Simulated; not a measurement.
## GaN at 4 GPa: from Born charge to LO–TO splitting and polaron coupling

All numbers below come from DFT PBE, scalar-relativistic, plane waves, PAW. Plane waves to 420 eV; Γ-centred k mesh 10×10×10; fixed occupations. No spin polarisation. Phonons by linear response, acoustic sum rule imposed.

The cell, relaxed at 4 GPa:
```cif
data_structure
_symmetry_space_group_name_H-M 'F-43m'
_symmetry_Int_Tables_number 216
_cell_length_a 4.5151
_cell_length_b 4.5151
_cell_length_c 4.5151
_cell_angle_alpha 90.000
_cell_angle_beta 90.000
_cell_angle_gamma 90.000
_cell_volume 92.04
loop_
_atom_site_label
_atom_site_type_symbol
_atom_site_symmetry_multiplicity
_atom_site_Wyckoff_symbol
_atom_site_fract_x
_atom_site_fract_y
_atom_site_fract_z
_atom_site_occupancy
Ga1 Ga 4 a 0.00000 0.00000 0.00000 1
N1 N 4 c 0.25000 0.25000 0.25000 1
```

The run warned that the force constants aren't converged on this k mesh, so the frequencies and all that is formed from them are rough.

Linear response gives ν_TO = 533.9 cm⁻¹, Born charges ±2.675 e (positive on Ga) and ε∞ = 5.999. The primitive cell holds 23.011 Å³, and the masses are 69.723 and 14.007 amu.

Problem. Find ν_LO and the static dielectric constant.

Solution. The long-wave field adds a restoring force: ω_LO² − ω_TO² = Z*²e²/(ε_vac ε∞ μV). In these units ν_LO² − ν_TO² = 4.92064×10⁷ Z*²/(μ V ε∞) cm⁻², with μ = m₁m₂/(m₁ + m₂) = 11.664 amu: 218624 cm⁻². So ν_LO = √(533.9² + 218624) = 709.7 cm⁻¹, and the run gives 709.7. Lyddane–Sachs–Teller then gives ε0 = ε∞ (ν_LO/ν_TO)² = 10.60, against 10.60 in the run (it forms both from the same three quantities, so the match checks the arithmetic only). Between ν_TO and ν_LO the dielectric function is negative and an undamped crystal reflects fully: a reststrahlen band from 14.1 to 18.7 μm.

Problem. What do the Clausius–Mossotti polarisability and the Szigeti charge come to?

Solution. With the Lorentz local field, α = (3V/4π)(ε∞ − 1)/(ε∞ + 2) = 3.43 Å³ for the pair, and e_S = 3Z*/(ε∞ + 2) = 1.00 e. The Born charge includes the electrons' response to the dipole's own local field, and e_S takes that enhancement out. The Lorentz field assumes point-like polarisable ions, a poor picture once ε∞ is this large, since the electron clouds then overlap or are shared, so both numbers are formal here.

Problem. How strongly does a slow electron couple to the LO mode?

Solution. For one isotropic parabolic band, Fröhlich's constant is α_F = (1/ε∞ − 1/ε0) √(m* Ry/ħω_LO), with Ry = 13.606 eV, ħω_LO = 88.0 meV and m* in free-electron masses: α_F = 0.0724 × 12.44 × √m* = 0.90 √m*. The band mass isn't part of this run; for m* = 0.1, 0.3 and 1 it gives 0.28, 0.49, 0.90. In weak coupling the polaron lies α_F ħω_LO below the band edge (43 meV at m* = 0.3) with a mass m*(1 + α_F/6); past α_F of about 5 or 6 that expansion fails. A semilocal functional's ε∞ tends to be too large, which taken alone lowers α_F.

This zinc-blende form isn't the usual stable structure of the compound at low pressure.

Cost: 1 run of about 1 core-minutes, on Intel Xeon Platinum 8259CL (Skylake/Cascade Lake) (shared hosts).